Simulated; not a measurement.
NaTaO3 — quadrupolar parameters

The cell is a Materials Project structure (computed, not necessarily an observed phase).

Space group Cmcm (No. 63); a = 7.7255, b = 7.8077, c = 7.8203 Å.

```
site  Wyckoff  site symmetry       x       y       z
 Na1       4c            m2m  0.5000  0.5118  0.2500
 Na3       4c            m2m  0.5000  0.0024  0.2500
  Ta       8d             -1  0.2500  0.7500  0.5000
  O9       8g            ..m  0.7084  0.7435  0.2500
 O13       8f            m..  0.5000  0.2916  0.0404
 O17       8e            2..  0.2935  0.0000  0.5000
```

One atom of each set is listed; the run and its k-mesh use a cell of 20 atoms with edges of 5.49, 5.49, 7.82 Å.

Computed with an electronic-structure code: DFT, PBE, plane waves and PAW, scalar-relativistic, 420 eV cutoff, Γ-centred 4×4×3 k-points, Fermi–Dirac smearing 0.02 eV.

Conventions: |V_zz| ≥ |V_yy| ≥ |V_xx|, η = (V_xx − V_yy)/V_zz, C_Q = eQV_zz/h.

23Na: I = 3/2, Q = 104.0 mb; ¹⁸¹Ta: I = 7/2, Q = 3170 mb; ¹⁷O: I = 5/2, Q = -25.58 mb. Q values from Pyykkö, Mol. Phys. 116, 1328 (2018).

```
site  atoms                                               first shell  V_zz (10²¹ V/m²)     η  C_Q (MHz)
 Na1      2               4 O at 2.38–2.42 Å; also 8 O at 2.74–3.08 Å             -0.99  0.78      -2.50
 Na3      2                                       12 O at 2.52–3.23 Å              0.51  0.69       1.28
  Ta      4                                             6 O at 1.98 Å              0.83  0.70       63.8
  O9      4  2 Ta at 1.98 Å, 1 Na at 2.42 Å; also 3 Na at 2.58–3.08 Å              1.54  0.17     -0.953
 O13      4  2 Ta at 1.98 Å, 1 Na at 2.38 Å; also 3 Na at 2.74–3.23 Å              1.53  0.35     -0.949
 O17      4      2 Ta at 1.98 Å, angle 160°; also 4 Na at 2.52–3.00 Å              1.46  0.22     -0.902
```

At O17 V_zz points along the line of its two bonds (within 2°).

At this cell the principal stresses reach 5 GPa in size with PBE, which can matter for small gradients. Without spin–orbit coupling the gradients at and beside Ta can be off by some per cent, at some sites by more. With these PAW files V_zz is typically within 2 to 3 % of all-electron values, but misses above 10 % occur on Ta.

Hardware: 1 thread of Arm Neoverse V1 (aarch64; 8 cores open to the job, memory cap 3.0 GiB, no GPU), a shared host with a load of 0.3 a core. Wall time 32 s, CPU time 32 s, peak memory 0.65 GiB.
